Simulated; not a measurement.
# V: a scan of SCF settings, part 2 of 2

Which SCF settings change the result for V, and which only the effort? The default run comes first. The cell (1 atom) is V in the deposited crystal structure (space group Im-3m). Source: COD entry 4105683, which need not be the ambient phase.

DFT PBE, PAW, plane waves, scalar-relativistic.

### Step 9. Broyden, β 0.9, history 3, no preconditioner

Input file input.yaml:

```yaml
crystal:
  lattice:
    - [-1.50798, 1.50798, 1.50798]
    - [1.50798, -1.50798, 1.50798]
    - [1.50798, 1.50798, -1.50798]
  atoms:
    - { symbol: V, position: [0.0, 0.0, 0.0], spin: 2.0 }
magnetization:
  spin_polarized: true
hamiltonian:
  xc: pbe
  pseudopotentials: { kind: paw }
basis:
  ecutwfc: 420
kpoints:
  mp_grid: { grid: [13, 13, 13] }
scf:
  occupations: { method: fermi_dirac, width: 0.05 }
  lower_state_search: "off"
  algorithm: density_mixing
  max_iter: 60
  mixing: { algorithm: broyden, ndim: 3, beta: 0.9, preconditioner: none }
output:
  forces: true
  stress: true
```

Launch:

```
$ dft run input.yaml --threads 2 --pin off --max-ram 5120MiB --backend cpu --events-out ev --progress --plain --runs-dir out
```

The program printed, cut to the lines that bear on the results:

```text
[... 19 lines as in an earlier run ...]
Starting moments: Σ|m| = 2 μB on 1 of 1 site
[... 2 lines as in an earlier run ...]
SCF iter   1: F=—  HF=-2912.186488 eV  |F-HF|=—  |Δ(HF+E_count)|=         —  Δρ=1.49e-1 (↑1.49e-1 ↓7.71e-2)  dr2=8.46e-1  dr2_m=1.55e0  M=0.858 μB ∫|m|=0.858 μB  β_m=0.90  ethr=3.10e-3  ⟨swp⟩=4.0  Hψ=9391  notcnv=0
[...]
spin-set hold released at iteration 6 (site moments contracting): the magnetisation degrees of freedom join the quasi-Newton model from the next iteration; the mixer history was flushed
[...]
SCF iter  18: F=-2912.414859 eV  HF=-2912.414859 eV  |F-HF|=4.55e-12  |Δ(HF+E_count)|=  2.73e-11  Δρ=2.66e-7 (↑2.58e-7 ↓2.66e-7)  dr2=9.21e-15  dr2_m=8.65e-12  M=-0.000 μB ∫|m|=0.000 μB  ethr=1.00e-12  ⟨swp⟩=1.0  Hψ=4562  notcnv=0
WARN: the starting moments were not kept: the SCF closed with an absolute magnetisation of 1.1e-5 μB, where they sum to 2 μB in size (1 site). That is at most 0.1 of that sum. Measured as dr2_m measures the in/out step, that magnetisation stands 6.9e-11 eV from none, at or under the [...]
[... 1 line as in an earlier run ...]
SCF converged after 18 iterations
Magnetization: -0.0000 μB (6.5000 up, 6.5000 down)
Absolute magnetization: 0.0000 μB (∫|ρ↑−ρ↓|, with the PAW one-centre terms)
Spin contamination: 0.0000 ħ² per cell (⟨S²⟩ above its minimum at these occupations)
Per-site moments (μB) at R_I (Å): [(-8.987030918608188e-6, 1.077407915429058)]
Free energy (F): -2912.414859 eV
[...]
E sigma→0 (E₀):  -2912.406868 eV
Entropy (-TS):   -0.015982 eV (-15.982 meV/atom)
Fermi energy:    16.182943 eV
[... 23 lines left out: energy terms, forces, stress ...]
```

It took 1.6 s on 2 threads of Arm Neoverse V2, shared host; peak memory 0.26 GiB.

18 iterations against 16; the same free energy.

### Step 10. Linear mixing, β 0.7, Kerker

input.yaml: that of step 9 with these lines changed.

```diff
@@ -21,3 +21,3 @@
   max_iter: 60
-  mixing: { algorithm: broyden, ndim: 3, beta: 0.9, preconditioner: none }
+  mixing: { algorithm: anderson, ndim: 1, beta: 0.7, preconditioner: kerker }
 output:
```

Launch:

```
$ dft run input.yaml --threads 2 --pin off --max-ram 5120MiB --backend cpu --events-out ev --progress --plain --runs-dir out
```

The program printed, cut to the lines that bear on the results:

```text
[... 19 lines as in an earlier run ...]
Starting moments: Σ|m| = 2 μB on 1 of 1 site
[... 2 lines as in an earlier run ...]
spin=Collinear: Kerker preconditioning applied to the charge; magnetization (m = ρ↑ − ρ↓) channel mixes plain (no charge-response kernel on spin).
SCF iter   1: F=—  HF=-2912.186488 eV  |F-HF|=—  |Δ(HF+E_count)|=         —  Δρ=1.49e-1 (↑1.49e-1 ↓7.71e-2)  dr2=8.46e-1  dr2_m=1.55e0  M=0.858 μB ∫|m|=0.858 μB  β_m=0.70  ethr=3.10e-3  ⟨swp⟩=4.0  Hψ=9391  notcnv=0
[...]
spin-set hold released at iteration 5 (site moments contracting): the magnetisation degrees of freedom join the quasi-Newton model from the next iteration; the mixer history was flushed
[...]
SCF iter  43: F=-2912.414859 eV  HF=-2912.414859 eV  |F-HF|=1.82e-12  |Δ(HF+E_count)|=  2.46e-11  Δρ=1.40e-7 (↑1.40e-7 ↓1.40e-7)  dr2=7.19e-19  dr2_m=2.46e-12  M=0.000 μB ∫|m|=0.000 μB  ethr=1.00e-12  ⟨swp⟩=1.0  Hψ=4561  notcnv=0
WARN: the starting moments were not kept: the SCF closed with an absolute magnetisation of 1.7e-6 μB, where they sum to 2 μB in size (1 site). That is at most 0.1 of that sum. Measured as dr2_m measures the in/out step, that magnetisation stands 1.5e-12 eV from none, at or under the [...]
[... 1 line as in an earlier run ...]
SCF converged after 43 iterations
Magnetization: 0.0000 μB (6.5000 up, 6.5000 down)
Absolute magnetization: 0.0000 μB (∫|ρ↑−ρ↓|, with the PAW one-centre terms)
Spin contamination: 0.0000 ħ² per cell (⟨S²⟩ above its minimum at these occupations)
Per-site moments (μB) at R_I (Å): [(1.3686854817203427e-6, 1.077407915429058)]
Free energy (F): -2912.414859 eV
[...]
E sigma→0 (E₀):  -2912.406868 eV
Entropy (-TS):   -0.015982 eV (-15.982 meV/atom)
Fermi energy:    16.182943 eV
[... 23 lines left out: energy terms, forces, stress ...]
```

It took 3.1 s on 2 threads of Arm Neoverse V2, shared host; peak memory 0.26 GiB.

It takes 43 iterations (default 16). Against the default run: the same free energy.

### Step 11. Fermi–Dirac width 0.01 eV, no switch to direct minimisation

input.yaml: that of step 10 with these lines changed.

```diff
@@ -17,3 +17,3 @@
 scf:
-  occupations: { method: fermi_dirac, width: 0.05 }
+  occupations: { method: fermi_dirac, width: 0.01 }
   lower_state_search: "off"
@@ -21,3 +21,3 @@
   max_iter: 60
-  mixing: { algorithm: anderson, ndim: 1, beta: 0.7, preconditioner: kerker }
+  mixing: {}
 output:
```

Launch:

```
$ dft run input.yaml --threads 2 --pin off --max-ram 5120MiB --backend cpu --events-out ev --progress --plain --runs-dir out
```

The program printed, cut to the lines that bear on the results:

```text
[... 19 lines as in an earlier run ...]
Starting moments: Σ|m| = 2 μB on 1 of 1 site
[... 2 lines as in an earlier run ...]
SCF iter   1: F=—  HF=-2912.182947 eV  |F-HF|=—  |Δ(HF+E_count)|=         —  Δρ=1.49e-1 (↑1.49e-1 ↓7.71e-2)  dr2=8.45e-1  dr2_m=1.55e0  M=0.860 μB ∫|m|=0.860 μB  β_m=0.30  ethr=3.10e-3  ⟨swp⟩=4.0  Hψ=9207  notcnv=0
[...]
spin-set hold released at iteration 7 (site moments contracting): the magnetisation degrees of freedom join the quasi-Newton model from the next iteration; the mixer history was flushed
[...]
SCF iter  20: F=-2912.406872 eV  HF=-2912.406872 eV  |F-HF|=3.64e-12  |Δ(HF+E_count)|=  2.06e-10  Δρ=1.49e-7 (↑9.78e-8 ↓1.49e-7)  dr2=5.78e-12  dr2_m=5.13e-13  M=0.000 μB ∫|m|=0.000 μB  ethr=1.00e-12  ⟨swp⟩=1.0  Hψ=5409  notcnv=0
WARN: the starting moments were not kept: the SCF closed with an absolute magnetisation of 1.7e-5 μB, where they sum to 2 μB in size (1 site). That is at most 0.1 of that sum. Measured as dr2_m measures the in/out step, that magnetisation stands 1.1e-10 eV from none, at or under the [...]
SCF converged after 20 iterations
Magnetization: 0.0000 μB (6.5000 up, 6.5000 down)
Absolute magnetization: 0.0000 μB (∫|ρ↑−ρ↓|, with the PAW one-centre terms)
Spin contamination: 0.0000 ħ² per cell (⟨S²⟩ above its minimum at these occupations)
Per-site moments (μB) at R_I (Å): [(1.2099492381429156e-5, 1.077407915429058)]
Free energy (F): -2912.406872 eV
[...]
E sigma→0 (E₀):  -2912.406478 eV
Entropy (-TS):   -0.000787 eV (-0.787 meV/atom)
Fermi energy:    16.175045 eV
[...]
--- Forces (eV/Å), atoms counted from 1 ---
  atom   1  V     -0.00000000    -0.00000000     0.00000000
[...]
--- Stress (GPa, compression-positive) ---
       -3.104329      -0.000000      -0.000000
        0.000000      -3.104329      -0.000000
        0.000000       0.000000      -3.104329
  P = ⅓ Tr σ = -3.1043 GPa (-31.043 kbar)
```

It took 1.6 s on 2 threads of Arm Neoverse V2, shared host; peak memory 0.26 GiB.

It takes 20 iterations (default 16). Against the default run: free energy shifted by +8.0 meV/atom, zero-width estimate shifted by +0.4 meV/atom, pressure -3.1 GPa against -3.2.

### Step 12. Comparison

| step | settings | iterations | time | against the default run |
| --- | --- | --- | --- | --- |
| 2 | default SCF settings | 16 | 1.4 s | reference |
| 3 | cutoff 520 eV | 16 | 1.5 s | free energy shifted by -1.9 meV/atom |
| 4 | Fermi–Dirac width 0.003 eV, no switch to direct minimisation | 29 | 2 s | free energy shifted by +8.4 meV/atom, zero-width estimate shifted by +0.5 meV/atom, pressure -3.0 GPa against -3.2 |
| 5 | cold smearing, width 0.05 eV | 19 | 1.5 s | free energy shifted by +8.2 meV/atom, zero-width estimate shifted by +0.3 meV/atom |
| 6 | Broyden, β 0.5, preconditioner LDOS | 20 | 1.7 s | the same free energy |
| 7 | cold smearing, width 2.0 eV | 16 | 1.3 s | free energy shifted by -44.2 meV/atom, zero-width estimate shifted by +97.0 meV/atom, so these numbers say nothing of the material, pressure 4.1 GPa against -3.2 |
| 8 | Anderson, β 1.0, history 8, no preconditioner | 18 | 1.5 s | the same free energy |
| 9 | Broyden, β 0.9, history 3, no preconditioner | 18 | 1.6 s | the same free energy |
| 10 | linear mixing, β 0.7, Kerker | 43 | 3.1 s | the same free energy |
| 11 | Fermi–Dirac width 0.01 eV, no switch to direct minimisation | 20 | 1.6 s | free energy shifted by +8.0 meV/atom, zero-width estimate shifted by +0.4 meV/atom, pressure -3.1 GPa against -3.2 |

Decimal logarithm of the largest residual (eV) by iteration, counted through all cycles of a run (8 of the 10 runs):

```
iteration  step 2  step 3  step 4  step 5  step 6  step 7  step 8  step 9
        1     0.2     0.2     0.2     0.2     0.2     0.1     0.2     0.2
        2    -0.1    -0.1    -0.1    -0.1    -0.3    -0.2     0.5     0.3
        3    -0.3    -0.3    -0.3    -0.3    -0.7    -0.3    -1.7    -1.5
        4    -0.5    -0.5    -0.5    -0.5    -1.1    -0.5    -2.2    -2.0
        5    -0.7    -0.7    -0.7    -0.7    -1.4    -0.7    -2.5    -2.3
        6    -0.9    -0.9    -0.9    -0.9    -3.2    -0.8    -2.8    -2.6
        9    -2.2    -2.2    -2.1    -2.1    -3.4    -1.3    -3.5    -3.4
       11    -3.0    -3.7    -2.6    -3.2    -4.4    -4.0    -4.6    -3.7
       14    -7.7    -7.6    -4.7    -5.9    -5.8    -6.9    -5.2    -8.2
       16   -11.1   -11.8    -5.4    -7.3    -7.5   -11.2    -8.9   -10.5
       19       -       -    -5.4   -12.4   -10.2       -       -       -
       21       -       -    -5.4       -       -       -       -       -
       24       -       -    -6.9       -       -       -       -       -
       26       -       -    -8.2       -       -       -       -       -
       29       -       -   -11.3       -       -       -       -       -
```

### Step 13. Results

The summary covers parts 1 to 2.

```
                                                              quantity                                              value
                                                           default run  16 iterations, non-magnetic, no gap on the k-mesh
                  fewest iterations to that state among the runs shown                          16 (default SCF settings)
                                                 most iterations to it                  43 (linear mixing, β 0.7, Kerker)
           runs that end in another state, among changes of path alone                                                  0
largest shift of the free energy by occupations, cutoff, mesh or field       -44.2 meV/atom (cold smearing, width 2.0 eV)
```

In words: The default and the runs that change only the path, 5 in all, end in one state, in 16 to 43 iterations. Occupations, cutoff, mesh and fields change the problem that is solved, not just the path; the largest shift here is that of “cold smearing, width 2.0 eV”. Other settings tried on this cell gave no result: fixed occupations (input refused). Counts include iterations that the program adds to test a close, so a difference of one or two ranks nothing. The starting density is a sum of atomic densities.
